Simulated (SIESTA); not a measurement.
The system is AgSbO3.

```
Sb Ag O
1.0
     2.67111    1.54216    5.56880
    -2.67111    1.54216    5.56880
     0.00000   -3.08433    5.56880
Sb Ag O
2 2 6
Direct
  0.83714 0.83714 0.83714
  0.16286 0.16286 0.16286
  0.63877 0.63877 0.63877
  0.36123 0.36123 0.36123
  0.95583 0.18505 0.56017
  0.81495 0.43983 0.04417
  0.43983 0.04417 0.81495
  0.56017 0.95583 0.18505
  0.18505 0.56017 0.95583
  0.04417 0.81495 0.43983
```

The cell is a database's computed one.

Base run:

| Quantity | Value |
| --- | --- |
| Program | SIESTA 5.4.2 |
| Functional | LDA |
| Potentials or basis | PseudoDojo 0.4 standard (LDA files) |
| Basis | DZP (energy shift 0.003 Ry; two zetas on semicore shells) |
| Grid cutoff | 800 Ry |
| Energy shift | 0.003 Ry |
| k mesh | 6 × 6 × 6 |
| Occupations | fermi-dirac, width 0.05 eV |
| Spin | no spin polarisation |

Its results: band gap on the k mesh none (metal or under the smearing width); pressure 2.0 GPa; largest force 1.037 eV/Å.

Problem. The run is repeated on the same cell with these changes: functional from LDA to PBEsol; potentials or basis from PseudoDojo 0.4 standard (LDA files) to PseudoDojo 0.4 standard (PBEsol files). What comes out?

Solution. Band gap on the k mesh none (metal or under the smearing width); pressure 6.5 GPa; largest force 1.159 eV/Å.

Caveats: short orbitals over semicore shells can move pressures by several GPa; spin-orbit coupling is left out, which moves the levels of the heavy elements; the basis of atomic orbitals isn't converged, which shifts pressures, moduli and gaps; forces of over 1 eV/Å show positions far from the minimum, so gaps and moduli don't describe the material at rest.

Wall time of the runs with 10 atoms in the input: LDA band structure, 3.4 min; PBEsol band structure, 3.6 min. They ran on one thread of Arm Neoverse V1. Launch command of the longer: `siesta AgSbO3.fdf > AgSbO3.out 2>&1`. This isn't a like-for-like benchmark. The hosts were shared with other jobs, which can slow a run.
